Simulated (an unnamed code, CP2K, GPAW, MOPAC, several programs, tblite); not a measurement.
**What each method gives for GeS2 (P4_2/nmc)**

A 6-atom cell of GeS2 (P4_2/nmc) from a materials database, relaxed with r2SCAN+rVV10 in the unnamed code, was computed with several methods. It is tetragonal, P4_2/nmc (No. 137); conventional cell a = 3.478 Å, c = 10.985 Å, 22.15 Å³ an atom. Ge has 4 S at 2.24 Å; S has 2 Ge at 2.24 Å. No spin polarisation and no zero-point or thermal motion.

```cif
data_structure
_symmetry_space_group_name_H-M 'P 1'
_symmetry_Int_Tables_number 1
_cell_length_a 3.4780
_cell_length_b 3.4780
_cell_length_c 10.9847
_cell_angle_alpha 90.000
_cell_angle_beta 90.000
_cell_angle_gamma 90.000
_cell_volume 132.87
loop_
_atom_site_label
_atom_site_type_symbol
_atom_site_fract_x
_atom_site_fract_y
_atom_site_fract_z
_atom_site_occupancy
Ge1 Ge 0.00000 0.00000 0.50000 1
Ge2 Ge 0.50000 0.50000 0.00000 1
S1 S 0.00000 0.50000 0.87192 1
S2 S 0.00000 0.50000 0.37192 1
S3 S 0.50000 0.00000 0.62808 1
S4 S 0.50000 0.00000 0.12808 1
```

Gaps and times are for a single point on this cell; volume and bulk modulus come from each method's own relaxation or energy curve at fixed shape, which is too stiff where a cell has free coordinates or axes. Times are rough, from shared hosts (Arm Neoverse V2), and each method has its own mesh and cell size. A double dagger marks a value from a curve with shape and coordinates held. PM6 (MOPAC), PM7 (MOPAC), GFN1-xTB (tblite), GFN2-xTB (tblite) treat a cluster of cells at its zone centre, which samples few k points: where these miss a band edge, the gap comes out too large for that reason alone. Gaps from k meshes are read at a limited set of points (mesh, symmetry points, PBE's band edges), so each method's own least gap may be somewhat smaller. xTB and the PM methods were fitted mostly to molecules, and can miss a solid's gap by electronvolts. Minimal bases can be far off for gaps. Curves at held shape can't give the bulk modulus of a layered or molecular crystal, so none is listed. GLLB-SC's gap includes the derivative discontinuity. d marks a direct gap, i an indirect one (no mark: not told apart), a dash a value that wasn't computed or didn't pass its checks.

```tsv
method	kind	gap (eV)	own volume (Å³/atom)	bulk modulus (GPa)	atoms computed	processor time
light PBE (260 eV, its own mesh)	light plane-wave	1.12 i	–	–	6	2 s
GFN1-xTB (tblite)	tight binding	2.33	21.68‡	–	54	–
GFN2-xTB (tblite)	tight binding	2.55	23.45‡	–	54	–
PBE/SZV (CP2K)	small basis	1.43 i	23.22‡	–	6	–
PBE	semilocal	1.13 i	–	–	6	7.5 s
PBE/DZVP (CP2K)	small basis	1.05 i	23.18‡	–	6	–
PM7 (MOPAC)	semi-empirical	4.76	20.63‡	–	54	–
PM6 (MOPAC)	semi-empirical	6.43	–	–	54	–
r2SCAN	semilocal	1.53 i	–	–	6	20 s
GLLB-SC (GPAW)	model potential	2.32	–	–	6	–
```

Against r2SCAN (1.53 eV) the nearest gap at the points sampled is that of PBE/SZV (CP2K) (-0.10 eV) and the farthest that of PM6 (MOPAC) (+4.90 eV). r2SCAN is only a yardstick of convenience: semilocal gaps usually lie below measured ones, which GLLB-SC and hybrids aim to mend.

The runs are scalar-relativistic, without spin-orbit coupling.
